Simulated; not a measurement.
Predict the output of the script below (the DFT code, driven from Python).

The script, `restart_agpt.py`:
```python
'''Two stages for AgPt: converge the density, then read it back for bands.'''

import argparse

import dft
from ase import Atoms

atoms = Atoms(
    ['Ag', 'Pt'],
    scaled_positions=[
        [0.0, 0.0, 0.5],
        [2 / 3, 1 / 3, 0.0],
    ],
    cell=[
        [2.78305, 0.0, 0.0],
        [-1.39152, 2.41019, 0.0],
        [0.0, 0.0, 4.79511],
    ],
    pbc=True,
)
agpt = dft.Crystal.from_ase(atoms)

parser = argparse.ArgumentParser()
parser.add_argument('stage', choices=['scf', 'bands'])
stage = parser.parse_args().stage
base = (
    agpt.calculation()
    .scf(tolerance=1e-08)
    .basis(10 * dft.Ha)
    .functional('pbesol')
    .occupations('Fermi-Dirac', width=0.02)
    .kpoints(12, 12, 6, shift=0.5)
)
if stage == 'scf':
    data = base.checkpoint(write='agpt.run').run().report
    print(f'F = {data["free_energy_ev"]:.5f} eV after {data["n_iterations"]} iterations, saved')
else:
    points = {'G': (0.0, 0.0, 0.0), 'M': (0.5, 0.0, 0.0), 'K': (0.33333, 0.33333, 0.0), 'A': (0.0, 0.0, 0.5), 'L': (0.5, 0.0, 0.5), 'H': (0.33333, 0.33333, 0.5)}
    outcome = base.checkpoint(read='agpt.run', post_process_only=True).band_structure(list(points.values()), intervals=1).run()
    bands = outcome.band_structure()
    for label, levels in zip(points, bands.channels[0].eigenvalues_ev - bands.fermi_energy_ev):
        print(f'{label:3s}', ' '.join(f'{e:7.3f}' for e in levels if abs(e) < 6))
```

```console
$ python restart_agpt.py scf
DeckWarning: basis.ecutwfc = 272.11386245988 eV is below the records' recommended 420 eV, and the density's cutoff is lower with it unless basis.ecutrho_ratio is high enough to keep the records' density cutoff: compare with a run at a higher cutoff
DeckWarning: crystal.symmetry: narrowed to the stabiliser of the k-point mesh — unitary ops 12 → 4; excluded 8 operations that carry a point of the 12×12×6 mesh (shift [0.5, 0.5, 0.5]) off the mesh (the run samples exactly the mesh kpoints.mp_grid names, as under crystal.symmetry.detect: false, and its converged state [...]
F = -19905.09772 eV after 8 iterations, saved
```
(Warnings from the package without file and line, shortened.)

```console
$ python restart_agpt.py bands
DeckWarning: basis.ecutwfc = 272.11386245988 eV is below the records' recommended 420 eV, and the density's cutoff is lower with it unless basis.ecutrho_ratio is high enough to keep the records' density cutoff: compare with a run at a higher cutoff
DeckWarning: crystal.symmetry: narrowed to the stabiliser of the k-point mesh — unitary ops 12 → 4; excluded 8 operations that carry a point of the 12×12×6 mesh (shift [0.5, 0.5, 0.5]) off the mesh (the run samples exactly the mesh kpoints.mp_grid names, as under crystal.symmetry.detect: false, and its converged state [...]
G    -4.415  -4.415  -4.171  -3.270  -3.269  -2.897  -2.896  -0.517  -0.517  -0.457   4.325
M    -5.927  -5.650  -3.933  -3.616  -3.535  -2.488  -2.309  -0.720   0.627   1.252   3.487
K    -5.419  -4.982  -4.722  -4.608  -4.545  -3.211  -2.836  -1.998  -1.566  -1.273   4.016   4.936   5.092
A    -4.460  -4.459  -4.420  -3.543  -3.543  -3.493  -2.444  -2.444  -0.578  -0.578
L    -5.252  -5.074  -3.530  -2.315  -2.180  -1.382  -0.929   0.641   1.339   1.554   5.933
H    -5.295  -4.912  -4.844  -4.685  -4.463  -3.299  -2.815  -2.703  -1.708  -0.621   5.047   5.786
```
(Warnings from the package without file and line, shortened.)

What to keep in mind:
- These settings explore the input space; cutoff and mesh may be short of convergence.
- The cutoff lies under the one recommended for these potentials.
- The run is spin-unpolarised.
- For a metal this k-point mesh is coarse: on a finer one energies can move by several to tens of meV an atom and pressures by half a GPa or more, differences at one mesh by less.
- Spin-orbit coupling, which matters for elements this heavy, is left out.
- This cell is a computed structure, which may not be the phase found in nature.
- Gaps and levels are Kohn-Sham values on a finite set of k-points, without spin-orbit coupling.
- Timing: 8.6 s on 1 thread of Arm Neoverse V2 (shared host), peak memory 0.4 GiB.

(Lines on the test bed's own set-up are left out of the output.)
